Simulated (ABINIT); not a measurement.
Write the native input for ABINIT 10.8.3 (patched build) that does the following.

```yaml
Task: band structure
Functional: rPW86PBE
Potentials_or_basis: JTH PAW PBE v2.0
Cutoff: 680 eV
k_mesh: 7 × 7 × 7
Occupations: fermi-dirac, width 0.05 eV
Spin: no spin polarisation
Fine-grid_cutoff: 1278.94 eV
Exchange_and_correlation_inside_the_PAW_spheres: full angular mesh (pawxcdev 0, this build's default; the released program takes 1)
```

Crystal: TlCl.

```
Tl Cl
1.0
     3.83400    0.00000    0.00000
     0.00000    3.83400    0.00000
     0.00000    0.00000    3.83400
Tl Cl
1 1
Direct
  0.00000 0.00000 0.00000
  0.50000 0.50000 0.50000
```

These files were run (other wordings do the same):

run.abi

```
# Datasets: ground state, then fixed potential
ndtset 2

# Pseudopotentials
pp_dirpath "./"
pseudos "Tl.GGA_PBE-JTH.xml, Cl.GGA_PBE-JTH.xml"

# Structure
acell 7.2452099618 7.2452099618 7.2452099618
rprim
     1.0000000000     0.0000000000     0.0000000000
     0.0000000000     1.0000000000     0.0000000000
     0.0000000000     0.0000000000     1.0000000000
ntypat 2
znucl 81 17
natom 2
typat 1 2
xred
     0.0000000000     0.0000000000     0.0000000000
     0.5000000000     0.5000000000     0.5000000000

# Plane-wave basis
ecut 25.0
pawecutdg 47.0

# Exchange and correlation
ixc -144130

# Bands and occupations
occopt 3
tsmear 0.05 eV

# SCF cycle
nstep 100

# Output
iomode 3
prtwf 0
prteig 0
prtebands 0
enunit 1
prtden1 1

# Dataset 1
kptopt1 1
ngkpt1 7 7 7
nshiftk1 1
shiftk1 0.0 0.0 0.0
nband1 14
tolvrs1 1.0e-9

# Dataset 2: bands along G-X-M-G-R-X
iscf2 -2
getden2 1
nband2 20
nbdbuf2 4
tolwfr2 1.0e-11
kptopt2 -5
ndivsm2 6
prteig2 1
prtvol2 -3
kptbounds2
     0.0000000000     0.0000000000     0.0000000000
     0.0000000000     0.5000000000     0.0000000000
     0.5000000000     0.5000000000     0.0000000000
     0.0000000000     0.0000000000     0.0000000000
     0.5000000000     0.5000000000     0.5000000000
     0.0000000000     0.5000000000     0.0000000000
```

Potentials or basis: JTH PAW PBE v2.0.

Command:

```console
$ abinit run.abi > log 2>&1
```

It gave:

The pressure is 2.2 GPa and the band gap along the path is 2.07 eV, direct. The valence electrons inside the program's atomic spheres are Tl 10.65; Cl 4.34.

Caveat: the PAW data sets were made with another functional, which shifts forces and pressure a little; spin-orbit coupling is left out, which moves the levels of the heavy elements.

Run time: 100 s on 1 thread of Intel(R) Xeon(R) Processor @ 2.70GHz, on a shared host, peak memory 0.13 GiB.
